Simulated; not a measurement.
Runs of the program on CaSi2. It takes space group P-3m1 (No. 164, trigonal). The conventional cell has a = 3.850 Å, b = 3.850 Å, c = 5.200 Å, α = 90.00°, β = 90.00°, γ = 120.00°. Ca (site symmetry -3m) has 6 Si at 3.04 Å as nearest neighbours. Si (site symmetry 3m) has 3 Si at 2.45 Å as nearest neighbours. Measurements of this composition are mostly on another form, of space group No. 166.

```csv
task,level,cell,k mesh,gap on the mesh (eV),pressure (GPa),relaxed volume (Å³/atom)
relaxation of cell and atoms,revPBE+D3(BJ),relaxed,8 × 8 × 5,none,0.0,20.26
relaxation of cell and atoms,BLYP+D3(BJ),relaxed,8 × 8 × 5,none,0.0,(a)
phonons,LDA,as given,6 × 6 × 4,none,-,-
relaxation of cell and atoms,BLYP+D4,relaxed,8 × 8 × 5,none,0.0,21.21
relaxation of cell and atoms,revPBE+D4,relaxed,8 × 8 × 5,none,0.0,20.85
```

Alike in all rows: potentials or basis built-in PAW; no spin polarisation; cutoff (eV) 420; smearing fermi-dirac 0.05 eV.

Estimate the missing entries.

(a) 20.41.

Caveats: the PAW data sets come from PBE, with cores solved anew for the run's functional, which leaves a small shift of forces and pressure; the plane-wave basis is chosen anew once the cell has moved, so the energies of steps on either side of that aren't comparable (some runs); pairwise dispersion overbinds metals, which lowers pressure and volume (some runs).

A gap of «none» marks a metal or a gap under the smearing width.

Runs at the PBE level aren't shown here.

Wall time of the runs: revPBE+D3(BJ) cell relaxation (3 atoms), 13 s; revPBE+D4 cell relaxation (3 atoms), 14 s; LDA phonon run, 15 s; BLYP+D4 cell relaxation (3 atoms), 15 s; BLYP+D3(BJ) cell relaxation (3 atoms), 17 s. They ran on 2 threads of Arm Neoverse N1. This isn't a like-for-like benchmark. The hosts were shared, and the program was a development build.
